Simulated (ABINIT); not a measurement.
Runs of ABINIT 10.8.3 (patched build) on CrSBr. It takes space group Pmmn (No. 59, orthorhombic). The conventional cell has a = 3.540 Å, b = 4.755 Å, c = 8.394 Å, α = 90.00°, β = 90.00°, γ = 90.00°. Around Br (site symmetry mm2) lie 2 Cr at 2.51 Å. Cr (site symmetry mm2) is surrounded by 4 S at 2.39 to 2.42 Å and 2 Br at 2.51 Å. Around S (site symmetry mm2) lie 4 Cr at 2.39 to 2.42 Å. The cell is a database's computed one.

```csv
spin,gap on the mesh (eV),pressure (GPa),moment (μB),largest force (eV/Å)
"collinear, ferrimagnetic start",0.64,0.3,0.00,0.12
"collinear, antiferromagnetic start",0.64,0.3,0.00,0.12
"collinear, ferromagnetic start",0.40,0.3,6.00,0.13
"collinear, random start",0.64,0.3,0.00,0.12
off,(a),-4.5,-,(b)
```

Alike in all rows: task single point; level PBE; potentials or basis unnamed-code PAW PBE default generated set, frozen core; cell as given; k mesh 4 × 3 × 2; cutoff (eV) 419; smearing fermi-dirac 0.05 eV; the mesh is coarse, so values aren't converged.

Question: Fill in the values left out.

Answer: (a) none; (b) 0.43.

Caveats: all runs use coarse meshes; the atomic spheres overlap; an odd mesh through Γ misses points on the zone boundary, where band edges often lie (some runs); small starting moments can end in a higher magnetic state in this program (some runs); semilocal functionals often make such compounds metallic where correlation or magnetic order opens a gap, which also shifts bond lengths (some runs).

A k mesh can miss the band edges, and the runs leave out spin-orbit coupling on Br.

Cost: 5 timed runs behind this (PBE single point; inputs of 6 atoms) took 2.1 to 6.5 min of wall time each (median 5 min), on one thread of Arm Neoverse V2. Launch command: `abinit run.abi > log 2>&1`. The hosts were shared with other jobs, which can slow a run.
